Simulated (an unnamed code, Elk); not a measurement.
## MnRh: near-edge spectrum at the Mn L2,3 edge

```
Mn Rh
1.0
     3.02749    0.00000    0.00000
     0.00000    3.02749    0.00000
     0.00000    0.00000    3.02749
Mn Rh
1 1
Direct
  0.00000 0.00000 0.00000
  0.50000 0.50000 0.50000
```

Atom numbers follow the list: Mn1, Rh2.

The conventional cell has a = 3.027 Å, b = 3.027 Å, c = 3.027 Å, α = 90.00°, β = 90.00°, γ = 90.00°. Around Mn (atom 1) lie 8 Rh at 2.62 Å. Around Rh (atom 2) lie 8 Mn at 2.62 Å.

Structure from Materials Project entry mp-417 (possibly hypothetical), not relaxed further.

Runs of this kind can end on a higher state of the open shell or of the magnetic order, so this needn't be the ground state of the method.

The calculation used DFT, PBE, all-electron APW+lo, Dirac cores, scalar-relativistic bands with second-variational spin-orbit coupling (Elk 11.2.3 with local patches).

Sampling and basis: a Γ-centred 10×10×10 k mesh, Fermi–Dirac smearing of 0.272 eV, R·Kmax = 8 on the mean sphere radius, lmax = 10, spin-polarised from start moments Mn1 up, Rh2 up, magnetisation along z, ending with a spin moment of 3.93 μB in the cell; the unnamed code's LAPW agrees with Elk's plain run of this crystal in finding no gap and within 0.2 μB a magnetic atom in the moment (where the two part, Elk's levels and gaps are left out); second-variational spin–orbit splittings of p shells run somewhat low.

The Mn 2p shell is put among the bands by a local orbital, and Im ε is summed over dipole transitions between independent particles: no core hole and no many-body shifts, Lorentzian width 0.27 eV, then smoothed by a Gaussian of σ = 0.45 eV. The mean is that of the xx, yy and zz components. Energies count from the threshold (the core level to the lowest empty state), 619 eV on the Kohn–Sham scale; measured edges lie higher. Transitions from the deeper spin–orbit partner start 10.7 eV higher, and overlap the range shown. Heights depend on the basis, and the smearing of the occupations adds weight just under the threshold. Peak positions grow less certain, by 1 to 2 eV, past some 12 eV over an onset, and fine ripples come from the finite k mesh.

Question: Where do the distinct peaks (prominence of 5 units or more within the range shown) of the orientation-averaged spectrum lie (height, with the largest as 100)?

Answer: 1.9 eV (100), 12.4 eV (52).

Question: Tabulate the spectrum, scaled to 100 at the maximum of the mean.

Answer: 
```tsv
E − threshold (eV)	mean
-1.4	4
-0.4	11
0.5	44
1.5	95
2.4	91
3.3	50
4.3	24
5.2	15
6.2	11
7.1	8
8.0	9
9.0	15
9.9	17
10.9	26
11.8	46
12.8	50
13.7	35
14.6	22
15.6	18
16.5	18
17.5	14
```

Wall time of the runs with 2 atoms in the input: unnamed code, 34 s on one thread of AMD EPYC 9R45 (Zen 5). The hosts were shared, and the unnamed code was a development build.
